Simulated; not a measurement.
Theory: DFT PBE, scalar-relativistic, plane waves, PAW. All cells share a 420 eV cutoff and Γ-centred k meshes spaced at most about 0.3 Å⁻¹ (about 0.25 or finer for metals, 2π included). No spin polarisation.

These are static total energies at zero pressure.

Problem. Order these relaxed structures of Li₃As by energy, lowest first, with the energy over the lowest of them.
A.

Space group P6_3/mmc (No. 194). a = 5.685 Å, b = 5.685 Å, c = 4.429 Å, α = 90.00°, β = 90.00°, γ = 120.00°
```csv
atom,site,symmetry,x,y,z
Li,6h,mm2,0.8166,0.6333,0.7500
As,2d,-6m2,0.3333,0.6667,0.7500
```

B.

Space group Fm-3m (No. 225). a = 6.131 Å, b = 6.131 Å, c = 6.131 Å, α = 90.00°, β = 90.00°, γ = 90.00°
```csv
atom,site,symmetry,x,y,z
Li,4b,m-3m,0.5000,0.0000,0.0000
Li,8c,-43m,0.2500,0.7500,0.7500
As,4a,m-3m,0.0000,0.0000,0.0000
```

C.

Space group Pm-3m (No. 221). a = 3.950 Å, b = 3.950 Å, c = 3.950 Å, α = 90.00°, β = 90.00°, γ = 90.00°
```tsv
atom	site	symmetry	x	y	z
Li	3c	4/mm.m	0.0000	0.5000	0.5000
As	1a	m-3m	0.0000	0.0000	0.0000
```

Solution. B (0 meV/atom), A (111 meV/atom), C (227 meV/atom). Forms: B BiF3 (D0_3) type, Fm-3m; A Ni3Sn (D0_19) type, P6_3/mmc; C Cu3Au (L1_2) type, Pm-3m. Counting Li atoms around As (those within 1.25 times the shortest such distance or 1.15 times the sum of covalent radii, 1.27 where that leaves under three; a plus sign parts nearer from farther groups): B has As 8+6; A has As 12; C has As 12. All come from invented guesses. The lowest form computed isn't among them: it has the Na3As type, space group P6_3/mmc (No. 194), 16.1 Å³/atom, is reached from a cell as deposited in COD and lies 23 meV/atom below the best shown.

Cells relaxed within their symmetry can be saddle points. Some candidate types were left out of the draw beforehand, so a known form may be missing.
